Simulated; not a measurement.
# Pd (Fm-3m): notebook, part 2 of 2

**9. Elastic constants, revPBE-LDA**

input.yaml reads:

```yaml
crystal:
  lattice: { a: 3.893, b: 3.893, c: 3.893, alpha: 90.0, beta: 90.0, gamma: 90.0 }
  space_group: 225
  setting: { hermann_mauguin: Fm-3m }
  reduce_to_primitive: true
  atoms:
    - { symbol: Pd, position: [0.0, 0.0, 0.0] }
kpoints:
  mp_grid: { grid: [16, 16, 16] }
scf:
  occupations: { method: fermi_dirac, width: 0.15 }
hamiltonian:
  xc: { exchange: revpbe, correlation: lda }
  pseudopotentials:
    kind: all_electron
    lapw: { basis_error: 0.001 }
    nuclear_model: point
output:
  forces: true
  stress: true
elastic:
  mode: relaxed_ion
  stencil: two_point
```

Potentials or basis: all-electron LAPW, point nuclei.

The run is started by

```console
$ dft run input.yaml --threads 1 --pin off --max-ram 2560MiB --backend cpu --events-out ev --progress --plain --runs-dir out
```

Log:

```text
Warning: RAYON_NUM_THREADS=1 ignored (pool sized by the plan → 1); use --threads N
crystal.space_group: 225 is read as Fm-3m: the typed cell holds Pd4 (Pd 4a). Least distances (Å): Pd–Pd 2.753
LAPW: plane waves up to 8.651 Å⁻¹, error target 1.0e-3 eV per atom; small_component_spin mean_spin; Pd in spheres of 1.335 Å, 28 of its electrons in bands, Dirac shells [] (how accurate: hamiltonian.pseudopotentials.lapw.basis_error, Limitations)
Engine: dft, x86_64-unknown-linux-gnu
Pseudopotentials: kind: all_electron
Pseudopotential: Pd, LAPW, valence charge 28, lapw/all_electron/scalar/Pd, Koelling and Harmon's equation, point nucleus
Functional definition: unnamed
  exchange = pbe_x(kappa = 1.245)
  correlation = pw_c
Crystal: 1 atoms, lattice volume = 14.750 Å³
Basis set: ecut = 285.1152651727392 eV, 169 PW (Γ), exchange–correlation at level 2
Bands: 18, of which v1, the nominal top of the filled ones, is band 14 counted from 1 (13 counted from 0)
Symmetry: 48 space group operations
Space group: Fm-3m (ITA 225), of the structure as read, at distance tolerance 2.5e-5 Å
k-points: 145 of 4096
Non-local potential: Pd, projectors of the file, none
Initial density: superposition of atomic densities (chi_scale 0.1, normalization cell)
Initial wavefunctions: plane waves of lowest kinetic energy (no species holds an atomic orbital)
Functional: x = revpbe(κ = 1.245, μ = 0.2195149727645171), c = lda
iter 1 solved again at ethr=6.55e-4 eV; its pass at ethr=1.00e-1 eV (dr2=1.83e-1 eV) is discarded
SCF iter   1: F=—  HF=-137367.081481 eV  |F-HF|=—  |Δ(HF+E_count)|=         —  Δρ=4.61e-2  dr2=1.84e-1  ethr=6.55e-4  ⟨swp⟩=2.7  Hψ=16664  notcnv=0
preconditioner: auto → none  [metal: Δε(μ)=0.013 eV  Ē_g=14.002 eV  σ=0.150 eV  W_gap=0.02  n_scr=8 (ndim 8)  ℏωp=30.6 eV  f_vac=0.005  D(μ)=1.79/eV (n_scr^D=26)  sad-step TF]
iter 2 solved again at ethr=1.65e-5 eV; its pass at ethr=6.55e-4 eV (dr2=4.62e-3 eV) is discarded
SCF iter   2: F=—  HF=-137366.601406 eV  |F-HF|=—  |Δ(HF+E_count)|=   4.80e-1  Δρ=5.57e-3  dr2=4.62e-3  ethr=1.65e-5  ⟨swp⟩=2.0  Hψ=13142  notcnv=0
SCF iter   3: F=—  HF=-137366.510559 eV  |F-HF|=—  |Δ(HF+E_count)|=   9.08e-2  Δρ=9.28e-3  dr2=9.25e-3  ethr=1.65e-5  ⟨swp⟩=3.0  Hψ=8012  notcnv=0
SCF iter   4: F=—  HF=-137366.508617 eV  |F-HF|=—  |Δ(HF+E_count)|=   1.94e-3  Δρ=1.44e-3  dr2=2.37e-4  ethr=1.65e-5  ⟨swp⟩=3.0  Hψ=7550  notcnv=0
SCF iter   5: F=—  HF=-137366.508798 eV  |F-HF|=—  |Δ(HF+E_count)|=   1.81e-4  Δρ=1.41e-4  dr2=1.83e-6  ethr=8.46e-7  ⟨swp⟩=3.0  Hψ=7774  notcnv=0
SCF iter   6: F=—  HF=-137366.508804 eV  |F-HF|=—  |Δ(HF+E_count)|=   6.36e-6  Δρ=1.59e-5  dr2=1.88e-8  ethr=6.54e-9  ⟨swp⟩=3.0  Hψ=8005  notcnv=0
SCF iter   7: F=—  HF=-137366.508804 eV  |F-HF|=—  |Δ(HF+E_count)|=   5.78e-8  Δρ=2.05e-6  dr2=3.24e-10  ethr=6.73e-11  ⟨swp⟩=3.0  Hψ=8030  notcnv=0
SCF iter   8: F=—  HF=-137366.508804 eV  |F-HF|=—  |Δ(HF+E_count)|=  2.62e-10  Δρ=1.25e-7  dr2=7.93e-13  ethr=3.76e-12 (applied; sched 1.16e-12)  ⟨swp⟩=3.0  Hψ=7768  notcnv=0
SCF iter   9: F=-137366.508804 eV  HF=-137366.508804 eV  |F-HF|=8.73e-11  |Δ(HF+E_count)|=  2.91e-11  Δρ=7.97e-9  dr2=3.21e-15  ethr=3.50e-12 (applied; sched 1.00e-12)  ⟨swp⟩=2.0  Hψ=7331  notcnv=0
SCF 1 converged in 9 iterations: F = -137366.508804 eV  dr2 = 3.21e-15
Crystal: 1 atoms, lattice volume = 14.721 Å³
Basis set: ecut = 285.49605357756445 eV, 169 PW (Γ), exchange–correlation at level 2
Symmetry: 16 space group operations
k-points: 349 of 4096
Initial density: handed on by an earlier stage of this run
Initial wavefunctions: plane waves of lowest kinetic energy (no species holds an atomic orbital; no wavefunctions were taken with the density)
iter 1 solved again at ethr=3.24e-9 eV; its pass at ethr=1.00e-1 eV (dr2=9.08e-7 eV) is discarded
SCF iter   1: F=—  HF=-137366.503551 eV  |F-HF|=—  |Δ(HF+E_count)|=         —  Δρ=2.01e-5  dr2=2.61e-8  ethr=3.24e-9  ⟨swp⟩=6.7  Hψ=58089  notcnv=0
preconditioner: auto → none  [metal: Δε(μ)=0.018 eV  Ē_g=14.598 eV  σ=0.150 eV  W_gap=0.03  n_scr=8 (ndim 8)  ℏωp=30.6 eV  f_vac=0.000  D(μ)=1.65/eV (n_scr^D=14)]
SCF iter   2: F=—  HF=-137366.503550 eV  |F-HF|=—  |Δ(HF+E_count)|=   9.44e-7  Δρ=3.31e-5  dr2=9.72e-8  ethr=9.31e-11  ⟨swp⟩=3.0  Hψ=19775  notcnv=0
SCF iter   3: F=—  HF=-137366.503550 eV  |F-HF|=—  |Δ(HF+E_count)|=   2.39e-7  Δρ=8.10e-6  dr2=5.38e-9  ethr=9.31e-11  ⟨swp⟩=2.8  Hψ=18107  notcnv=0
iter 4 solved again at ethr=1.78e-12 eV; its pass at ethr=1.92e-11 eV (dr2=4.98e-10 eV) is discarded
SCF iter   4: F=—  HF=-137366.503550 eV  |F-HF|=—  |Δ(HF+E_count)|=   1.34e-8  Δρ=2.53e-6  dr2=4.98e-10  ethr=2.49e-12 (applied; sched 1.78e-12)  ⟨swp⟩=2.0  Hψ=32109  notcnv=0
[... 40 lines left out ...]
SCF iter   7: F=-137366.508784 eV  HF=-137366.508784 eV  |F-HF|=1.16e-10  |Δ(HF+E_count)|=  5.82e-11  Δρ=3.93e-9  dr2=8.05e-16  ethr=3.50e-12 (applied; sched 1.00e-12)  ⟨swp⟩=2.0  Hψ=31346  notcnv=0
SCF 5 converged in 7 iterations: F = -137366.508784 eV  dr2 = 8.05e-16
SCF converged after 9 iterations
Free energy (F): -137366.508804 eV
Harris-Foulkes:  -137366.508804 eV  (|F-HF|=8.73e-11)
Internal energy: -137366.391215 eV  (E = F + TS)
E sigma→0 (E₀):  -137366.450009 eV
Entropy (-TS):   -0.117589 eV (-117.589 meV/atom)
Fermi energy:    21.672187 eV
--- Per-component energies (eV) ---
  E_band       = -3130.673298
  E_kinetic    = 143348.274563
  E_xc         = -3981.906870
  E_electrostatic = -276732.758907  (all electrons and nuclei)
  E_smearing   = -0.117589  (= −TS)
  E_closure    = 0.000000  (closes the sum)
  E_atoms      = -137364.611643  (free atoms, spherical and without spin; not in F)
  Σ components = -137366.508804   (vs F -137366.508804, Δ=0.00e0)
  Basis errors (estimates in eV, not in F): energy 2.2e-4 per atom: plane waves 2.0e-4 (1.1e-4 summed), levels above the bands 8.3e-57, relativity 2.5e-8, radial functions 2.0e-5, core shells 1.4e-7; eigenvalues (radial functions only) 2.7e-6; not estimated: angular momenta, meshes, grids; target (lapw.basis_error) 1.0e-3; muffin-tin radii Pd 1.335 Å
--- Forces (eV/Å), atoms counted from 1 ---
  atom   1  Pd     0.00000000    -0.00000000    -0.00000000
  max |Σ_I F_I| component: 6.16e-33 eV/Å
--- Stress (GPa, compression-positive) ---
       28.254981      -0.000000      -0.000000
       -0.000000      28.254981       0.000000
       -0.000000       0.000000      28.254981
  P = ⅓ Tr σ = 28.2550 GPa (282.550 kbar)
--- Band table (eV; the first three rows and the last of 145) ---
  k-point 0: bands = ["-302.7547", "-302.7547", "-302.7547", "-302.7399", "-302.7399", "-62.4719", "-27.9843", "-27.9843", "-27.9843", "14.7860", "18.7889", "18.7889", "18.7889", "20.3547", "20.3547", "39.0723", "43.6375", "43.6375"]
  k-point 1: bands = ["-302.7547", "-302.7547", "-302.7547", "-302.7399", "-302.7399", "-62.4698", "-28.0002", "-27.9866", "-27.9866", "14.9284", "18.7415", "18.8379", "18.8379", "20.3319", "20.3319", "39.2205", "42.7978", "43.8024"]
  k-point 2: bands = ["-302.7547", "-302.7547", "-302.7547", "-302.7399", "-302.7399", "-62.4639", "-28.0454", "-27.9930", "-27.9930", "15.3331", "18.6339", "18.9597", "18.9597", "20.2916", "20.2916", "39.4994", "41.1266", "44.2655"]
  k-point 144: bands = ["-302.7547", "-302.7547", "-302.7547", "-302.7399", "-302.7399", "-62.3994", "-28.2562", "-28.2562", "-28.1413", "17.3814", "18.3083", "18.3083", "20.2802", "21.8931", "30.7865", "30.7865", "32.1012", "33.5616"]
--- Elastic constants: 2 strain directions × 2 members + reference (group order 48) ---
  dense FFT box of the reference and of every strained cell: 16×16×16
  strains applied: 11, 23; error gains: componentwise 1.00 (the most a stress slope's error grows in a printed constant), spectral 1.73 (1 for all six strains in a standard setting)
  C = ∂σ_k/∂η_j (tension-positive GPa; Voigt order 11 22 33 23 13 12):
       278.653    217.831    217.831     -0.000     -0.000      0.000
       217.831    278.653    217.831      0.000     -0.000      0.000
       217.831    217.831    278.653     -0.000     -0.000      0.000
         0.000      0.000     -0.000     93.469      0.000     -0.000
         0.000      0.000      0.000      0.000     93.469      0.000
         0.000     -0.000     -0.000     -0.000      0.000     93.469
  reference stress σ⁰ (GPa):    -28.255    -28.255    -28.255     -0.000      0.000      0.000
  no Pulay correction (none for the plane-wave cutoff is built on LAPW): the batch's stresses and constants are at fixed plane waves
  C* (energy form; C + prestress term) asymmetry max|C*_kj − C*_jk| = 1.137e-13 GPa — a small one proves nothing (zero by symmetry where the batch's group is 432, −43m or m−3m); a large one is finite-difference/SCF noise where every solve meets its electron count
  moduli (Voigt/Reuss/Hill, GPa): K = 238.10/238.10/238.10   G = 68.25/51.09/59.67   E = 165.21   ν = 0.384
  mechanically stable: yes (min eigenvalue of sym C = 60.82 GPa)
  where every solve meets its electron count the energy-path curvature estimates C_jj along a normal strain and C_jj − ¼(σ⁰_aa + σ⁰_bb) along a shear (ab), closely only under elastic.basis: deformed
  strain η (Voigt 11):  stress-route row diagonal C_11 = 278.65 GPa, energy-path curvature d²(F+E_count)/dδ²/Ω₀ = 278.65 GPa
         δ    σ_11 (GPa)             F (eV)   n_scf  n_hpsi   n_pw
    -2.000e-3     -28.8153     -137366.5035501       7  185843    169   relax 0 steps, max|allowed force component| 0.00e0 eV/Å
     2.000e-3     -27.7007     -137366.5139554       7  187200    169   relax 0 steps, max|allowed force component| 0.00e0 eV/Å
  strain η (Voigt 23):  stress-route row diagonal C_44 = 93.47 GPa, energy-path curvature d²(F+E_count)/dδ²/Ω₀ = 107.60 GPa
         δ    σ_23 (GPa)             F (eV)   n_scf  n_hpsi   n_pw
    -2.000e-3      -0.1869     -137366.5087843       7  323677    169   relax 0 steps, max|allowed force component| 0.00e0 eV/Å
     2.000e-3       0.1869     -137366.5087843       7  323835    169   relax 0 steps, max|allowed force component| 0.00e0 eV/Å
```

elastic_members.tsv:

```text
# convention: tension-positive GPa; Voigt order 11 22 33 23 13 12; engineering shear strains; stresses and constants hold the Pulay correction, whose part of sigma0, of c and of each member's stress the lines and columns named pulay_correction_..._gpa give (of c_energy it is that of c and, on the columns of strains 1 to 3, that of sigma0; of a layer's constants it is that of c in the plane, times a tenth of its plane spacing in ang); where a line pulay_correction_withheld stands none holds it
[... 11 lines left out ...]
3	2.0000000000e-3	-2.8254709402e1	-2.8256392697e1	-2.8256392697e1	1.8693964669e-1	-2.2234667357e-15	-2.2234667357e-15	-1.3736650878e5	-1.3736644999e5	7	323835	169	0	0.0000000000e0	0.0000000000e0	nan	nan	nan	nan	nan	nan	nan	0.0000000000e0
```

Wall time 2.3 min (1 thread of Intel Xeon Platinum 8488C (Sapphire Rapids), shared host); peak memory 0.8 GiB.

What came out:

* Free energy: -137366.5088 eV
* Pressure: 28.3 GPa
* Band gap on the k mesh: none (metal or under the smearing width)
* Elastic constants C11, C12, C44: 279, 218, 93 GPa
* Voigt bulk modulus: 238 GPa

Elastic tensor in Voigt notation (GPa, in the Cartesian axes of the cell as first typed):
```
279 218 218   0   0   0
218 279 218   0   0   0
218 218 279   0   0   0
  0   0   0  93   0   0
  0   0   0   0  93   0
  0   0   0   0   0  93
```

Caveat: a metal's response needs a denser mesh; the cell is more than 3 GPa from zero pressure, which shifts response properties; the pressure on the cell as given is tens of GPa; elastic constants of metals need much finer meshes, so these are rough.

**10. Density of states, PBEsol+U**

input.yaml reads:

```yaml
crystal:
  lattice: { a: 3.893, b: 3.893, c: 3.893, alpha: 90.0, beta: 90.0, gamma: 90.0 }
  space_group: 225
  setting: { hermann_mauguin: Fm-3m }
  reduce_to_primitive: true
  atoms:
    - { symbol: Pd, position: [0.0, 0.0, 0.0] }
kpoints:
  mp_grid: { grid: [12, 12, 12] }
scf:
  occupations: { method: tetrahedron }
hamiltonian:
  xc: pbesol
  pseudopotentials:
    kind: all_electron
    lapw: { basis_error: 0.001 }
    dirac_shells: { Pd: ["3p", "3d"] }
  hubbard:
    sites: [{ species: Pd, l: d, u_eff: 7 }]
    double_counting: fll
    projectors: atomic
output:
  forces: true
  stress: true
  eigenvalues: true
  dos: { projected: false, de: 0.2, e_range: [-14, 8] }
  hubbard: {}
```

Potentials or basis: all-electron LAPW, inner shells corrected to Dirac's equation.

The run is started by

```console
$ dft run input.yaml --threads 1 --pin off --max-ram 2560MiB --backend cpu --events-out ev --progress --plain --runs-dir out
```

Wall time 7.5 s (1 thread of Arm Neoverse V2, shared host); peak memory 0.28 GiB.

Results (log left out):

- Free energy: -137266.9657 eV
- Pressure: -1.2 GPa
- Band gap on the k mesh: none (metal or under the smearing width)

Levels at points of the mesh, in eV from the Fermi level:
```csv
k point,band 10,band 11,band 12,band 13,band 14,band 15,band 16,band 17,band 18
"(0.00, 0.00, 0.00)",-5.38,-3.70,-3.70,-3.70,-1.76,-1.76,18.78,23.49,23.49
"(0.00, 0.00, -0.50)",-7.74,-3.95,-3.95,-0.13,-0.13,2.77,9.39,18.14,22.76
"(0.00, -0.50, -0.50)",-8.43,-7.10,-0.27,0.32,0.32,5.14,12.81,14.97,14.97
```

States per cell in windows of 1 eV (zero at the Fermi level; states under -8 eV left out):
| from (eV) | total |
| --- | --- |
| -8.0 | 0.33 |
| -7.0 | 1.30 |
| -6.0 | 1.35 |
| -5.0 | 0.95 |
| -4.0 | 1.69 |
| -3.0 | 1.42 |
| -2.0 | 1.37 |
| -1.0 | 1.55 |
| 0.0 | 0.37 |
| 1.0 | 0.15 |
| 2.0 | 0.18 |
| 3.0 | 0.22 |
| 4.0 | 0.23 |
| 5.0 | 0.25 |
| 6.0 | 0.22 |
| 7.0 | 0.20 |

Caveat: the program warned that the printed levels may be off, so bands, gaps and densities of states are rough; U without spin polarisation on a metal has little footing; the U is typed as a test and isn't derived for this compound; with tetrahedron occupations forces and stress needn't match the slope of the energy.
